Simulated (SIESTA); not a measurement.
Crystal: MnH2O2 (Pyrochroite).

```
Mn O H
1.0
     3.25000    0.00000    0.00000
    -1.62500    2.81458    0.00000
     0.00000    0.00000    4.48000
Mn O H
1 2 2
Direct
  0.00000 0.00000 0.00000
  0.66667 0.33333 0.77400
  0.33333 0.66667 0.22600
  0.66667 0.33333 0.55400
  0.33333 0.66667 0.44600
```

* Program: SIESTA 5.4.2
* Task: single point
* Functional: PBE
* Potentials or basis: PseudoDojo 0.4 standard (PBE files)
* Basis: DZP (energy shift 0.003 Ry; two zetas on semicore shells)
* Grid cutoff: 800 Ry
* Energy shift: 0.003 Ry
* k mesh: 9 × 9 × 6
* Occupations: fermi-dirac, width 0.05 eV
* Spin: collinear spin, ferromagnetic start
* Starting moments: [4.0, 0.0, 0.0, 0.0, 0.0] μB

On this cell: pressure 11.7 GPa; largest force 0.963 eV/Å; net moment 5.00 μB per cell; site moments Mn +4.81; O +0.09; H +0.01 μB; band gap on the k mesh 0.48 eV, indirect (least direct gap 0.65 eV).

The same run follows on a disturbed copy (atoms moved at random, drawn with an rms of 0.05 Å):

```xyz
5
Lattice="3.2500 0.0000 0.0000 -1.6250 2.8146 0.0000 0.0000 0.0000 4.4800" Properties=species:S:1:pos:R:3 pbc="T T T"
Mn    0.0079   -0.0302   -0.0085
O     1.6251    0.9674    3.5151
O     0.0178    1.9223    0.9278
H     1.5885    0.9434    2.4591
H    -0.0011    1.8767    1.9976
```

Task: What does the disturbed cell give?

Result: The energy moves by +82.8 meV/atom; pressure 9.5 GPa; largest force 4.409 eV/Å; net moment 5.00 μB per cell; site moments Mn +4.78; O +0.09; H +0.02 μB; band gap on the k mesh none (metal or under the smearing width).

Forces in eV/Å, atoms in the order of the input:
```
Mn   0.017  0.623 -0.095
O   -0.055 -0.336 -3.983
O   -0.116 -0.438  4.386
H    0.127  0.034  2.273
H    0.028  0.117 -2.582
```

Stress tensor (GPa, compression positive):
```
17.80  0.15 -0.63
 0.15 17.31  0.24
-0.63  0.24 -6.65
```

Caveats: short orbitals over semicore shells can move pressures by several GPa; the basis of atomic orbitals isn't converged, which shifts pressures, moduli and gaps; a cell with one magnetic atom can't hold antiferromagnetic order, which such compounds often take; an odd mesh through Γ misses points on the zone boundary, where band edges often lie (some runs); semilocal functionals often make such compounds metallic where correlation or magnetic order opens a gap, which also shifts bond lengths (some runs).

Timing: of two timed runs behind this (PBE single point; inputs of 5 atoms), the shorter took 94 s of wall time and the longer 97 s, on one thread of Arm Neoverse V2. Launch command of the longer: `siesta MnH2O2.fdf > MnH2O2.out 2>&1`. The hosts were shared with other jobs.
